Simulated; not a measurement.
## Relaxation: PbClF

Input:

```yaml
crystal:
  lattice:
    - [4.152045, 0.0, 0.0]
    - [0.0, 4.152045, 0.0]
    - [0.0, 0.0, 7.307082]
  atoms:
    - { symbol: Pb, position: [0.25, 0.25, 0.2055] }
    - { symbol: Pb, position: [0.75, 0.75, 0.7945] }
    - { symbol: F, position: [0.75, 0.25, 0.0] }
    - { symbol: F, position: [0.25, 0.75, 0.0] }
    - { symbol: Cl, position: [0.25, 0.25, 0.6485] }
    - { symbol: Cl, position: [0.75, 0.75, 0.3515] }
  symmetry: { tolerance: 0.0003 }
kpoints:
  mp_grid: { grid: [6, 6, 4], shift: [0, 0, 0] }
magnetization:
  spin_polarized: false
scf:
  occupations: { method: fermi_dirac }
  lower_state_search: "off"
hamiltonian:
  pseudopotentials: { kind: paw }
  xc: pbe
basis:
  ecutwfc: 420
  fft_grid_basis: typed
relax:
  max_steps: 80
  cell: { p_target: 0.0 }
  f_tol: 0.03
output:
  forces: true
  stress: true
  eigenvalues: true
  bader: true
  populations: true
  elf: true
  write_potential: true
  volumetric_format: npy
  dos:
    e_range: [-12, 8]
    de: 0.05
    projected: { site_lists: { Cl: [Cl], F: [F], Pb: [Pb] } }
  write_density: true
checkpoint:
  read: saved_state
```

The command:

```bash
dft run input.yaml --threads 2 --pin off --max-ram 3584MiB --backend cpu --events-out ev --progress --plain --runs-dir out
```

Origin of the cell: a database entry, scaled a little.

The smearing width isn't typed, so it takes its default of 0.1 eV.

The saved state is a converged single point of the same cell.

Output (shortened):

```
Pseudopotentials: kind: paw
Pseudopotential: Pb, paw, valence charge 14, recommended cutoff 420 eV (normal), Pb.paw
Pseudopotential: F, paw, valence charge 7, recommended cutoff 420 eV (normal), F.paw
Pseudopotential: Cl, paw, valence charge 7, recommended cutoff 420 eV (normal), Cl.paw
Functional definition: PBE
  exchange = pbe_x(kappa = kappa, mu = beta*pi^2/3)
  correlation = pbe_c(beta = beta)
Crystal: 6 atoms, lattice volume = 125.970 Å³
Basis set: ecut = 420 eV, 2449 PW (Γ), exchange–correlation on 60×60×100 points (8 copies of the dense FFT grid, shifted against one another)
Bands: 34, of which v1, the nominal top of the filled ones, is band 28 counted from 1 (27 counted from 0)
Symmetry: 16 space group operations
[… 9 lines left out …]
Initial density: read from a saved state, or passed on in memory by an earlier SCF of this step, an earlier step, the calling program or the single point that the run made first
Functional: x = pbe(κ = 0.804, μ = 0.219515), c = pbe(β = 0.066725)
SCF iter   1: F=—  HF=-27593.756045 eV  Δρ=4.17e-4  dr2=2.27e-4
SCF iter   2: F=—  HF=-27593.756213 eV  Δρ=2.29e-4  dr2=3.07e-5
SCF iter   3: F=—  HF=-27593.756384 eV  Δρ=9.64e-5  dr2=9.88e-6
SCF iter   4: F=—  HF=-27593.756405 eV  Δρ=4.55e-5  dr2=2.37e-6
SCF iter   5: F=—  HF=-27593.756410 eV  Δρ=9.26e-6  dr2=1.26e-7
SCF iter   6: F=-27593.756410 eV  HF=-27593.756410 eV  Δρ=1.38e-6  dr2=3.37e-9
relax step   1: F+E_penalty+E_count = -27593.756410 eV  Δ(F+E_penalty+E_count) = +0.000e0 eV  max|allowed force component| = 2.271e-2 eV/Å  Δτ_max = 0.0000 Å  P = +0.353 GPa  Ω = 125.970 Å³ […]
relax step   2: F+E_penalty+E_count = -27593.756004 eV  Δ(F+E_penalty+E_count) = +4.058e-4 eV  max|allowed force component| = 4.464e-2 eV/Å  Δτ_max = 0.0060 Å  P = -0.198 GPa  Ω = 127.085 Å³ […]
relax step   3: F+E_penalty+E_count = -27593.756814 eV  Δ(F+E_penalty+E_count) = -8.100e-4 eV  max|allowed force component| = 9.813e-3 eV/Å  Δτ_max = 0.0045 Å  P = -0.023 GPa  Ω = 126.812 Å³ […]
relax step   4: F+E_penalty+E_count = -27593.757064 eV  Δ(F+E_penalty+E_count) = -2.501e-4 eV  max|allowed force component| = 4.976e-3 eV/Å  Δτ_max = 0.0033 Å  P = +0.039 GPa  Ω = 126.713 Å³ […]
relax step   5: F+E_penalty+E_count = -27593.756923 eV  Δ(F+E_penalty+E_count) = +1.415e-4 eV  max|allowed force component| = 4.819e-3 eV/Å  Δτ_max = 0.0024 Å  P = +0.006 GPa  Ω = 126.862 Å³ […]
relax step   6: F+E_penalty+E_count = -27593.758195 eV  Δ(F+E_penalty+E_count) = -1.272e-3 eV  max|allowed force component| = 4.750e-3 eV/Å  Δτ_max = 0.0000 Å  P = +0.026 GPa  Ω = 126.862 Å³  stress off target by 5.46e-2 GPa […]
relax step   7: F+E_penalty+E_count = -27593.758136 eV  Δ(F+E_penalty+E_count) = +5.904e-5 eV  max|allowed force component| = 2.369e-4 eV/Å  Δτ_max = 0.0002 Å  P = +0.002 GPa  Ω = 126.930 Å³ […]
relax step   8: F+E_penalty+E_count = -27593.758217 eV  Δ(F+E_penalty+E_count) = -8.172e-5 eV  max|allowed force component| = 2.545e-4 eV/Å  Δτ_max = 0.0000 Å  P = +0.002 GPa  Ω = 126.930 Å³  stress off target by 8.09e-3 GPa […]
SCF 8 converged in 6 iterations: F = -27593.758217 eV  dr2 = 1.93e-12
basis re-selected at this cell: Δ(F+E_penalty+E_count) = -8.172e-5 eV, ΔP = +0.001 GPa vs the last step (what re-selecting the basis moved, of the pressure what is left beyond the Pulay corre […]
SCF converged after 6 iterations
Free energy (F): -27593.758217 eV
Harris-Foulkes:  -27593.758217 eV  (|F-HF|=0.00e0)
Internal energy: -27593.758217 eV  (E = F + TS)
E sigma→0 (E₀):  -27593.758217 eV
Fermi energy:    7.001200 eV
--- Per-component energies (eV) ---
  E_band       = -220.358725
  E_kinetic    = 1304.185798
  E_local      = -4223.673779  (includes V_loc(G=0)·N_el)
  E_nonlocal   = 903.961993
  E_hartree    = 1645.014153
  E_xc         = -816.717300
  E_vxc        = -714.359379  (∫ρ·V_xc dr)
  E_paw        = -22522.110741  (= ΣΔE_a)
  E_vpaw       = -780.506055  (= ΣTr[D̂ρ^β])
  E_aug_tail   = 0.004384  (compensation charges beyond the density's cutoff)
  E_ewald      = -3884.422725
  E_smearing   = -0.000000  (= −TS)
  Σ components = -27593.758217   (vs F -27593.758217, Δ=0.00e0)
--- Forces (eV/Å), atoms counted from 1 ---
  atom   1  Pb     0.000000     0.000000     0.000088
  atom   2  Pb    -0.000000     0.000000    -0.000088
  atom   3  F     -0.000000     0.000000     0.000000
  atom   4  F      0.000000     0.000000    -0.000000
  atom   5  Cl    -0.000000     0.000000     0.000254
  atom   6  Cl     0.000000     0.000000    -0.000254
  max |Σ_I F_I| component: 0.0 eV/Å
--- Stress (GPa, compression-positive) ---
       -0.000470      -0.000000      -0.000000
       -0.000000      -0.000470       0.000000
       -0.000000       0.000000       0.008089
  P = ⅓ Tr σ = 0.0024 GPa (0.024 kbar)
--- Relaxed structure (6 steps of the walk, 6 accepted, 2 SCFs on fresh bases) ---
  F+E_penalty+E_count = -27593.758217 eV   max|allowed force component| = 2.545e-4 eV/Å   (the final SCF, on the basis selected at the relaxed cell)
  cell:  # Å, volume = 126.9299 Å³
    - [4.145889, 0.0, 0.0]
    - [0.0, 4.145889, 0.0]
    - [0.0, 0.0, 7.384626]
  atoms:
    - { symbol: Pb, position: [0.25, 0.25, 0.204940] }
    - { symbol: Pb, position: [0.750000, 0.750000, 0.795060] }
    - { symbol: F, position: [0.750000, 0.25, 0.0] }
    - { symbol: F, position: [0.25, 0.750000, 0.0] }
    - { symbol: Cl, position: [0.25, 0.25, 0.648575] }
    - { symbol: Cl, position: [0.750000, 0.750000, 0.351425] }
--- Löwdin populations: 6 sites ---
  site symbol       q [e]
     0     Pb     13.0092
     1     Pb     13.0092
     2      F      7.5253
     3      F      7.5253
     4     Cl      7.3933
     5     Cl      7.3933
  spilling = 0.002579 (of n_electrons = 56.000000)
--- Bader charges: 6 sites ---
  site symbol  charge [e]  shift [e]
     0     Pb      1.4589     0.0000
     1     Pb      1.4589     0.0000
     2      F     -0.7736     0.0000
     3      F     -0.7736     0.0000
     4     Cl     -0.6853     0.0000
     5     Cl     -0.6853     0.0000
  estimated error of the sums over rays = 1.5e-4 e
```

The starting structure.

Space group P4/nmm (No. 129); the run's cell has a = 4.152 Å, b = 4.152 Å, c = 7.307 Å, α = 90.00°, β = 90.00°, γ = 90.00°. Shortest distances: F–Pb 2.56 Å, F–F 2.94 Å, Cl–Pb 3.12 Å, Cl–F 3.30 Å.

The relaxed structure.

Space group P4/nmm (No. 129); the run's cell has a = 4.146 Å, b = 4.146 Å, c = 7.385 Å, α = 90.00°, β = 90.00°, γ = 90.00°. Shortest distances: F–Pb 2.57 Å, F–F 2.93 Å, Cl–Pb 3.12 Å, Cl–F 3.32 Å.

```
Free energy lowered by  : 0.3 meV/atom
Volume change           : 0.76 %
Final pressure          : 0.00 GPa
Relaxation steps listed : 8
```

Caveats: no spin-orbit coupling, though heavy elements are present; the relaxation held the start's symmetry, so the end may be a saddle point.

It ran for 42 s on 2 threads of Arm Neoverse V2, with other jobs on the host, peak memory 0.45 GiB, from a saved density.
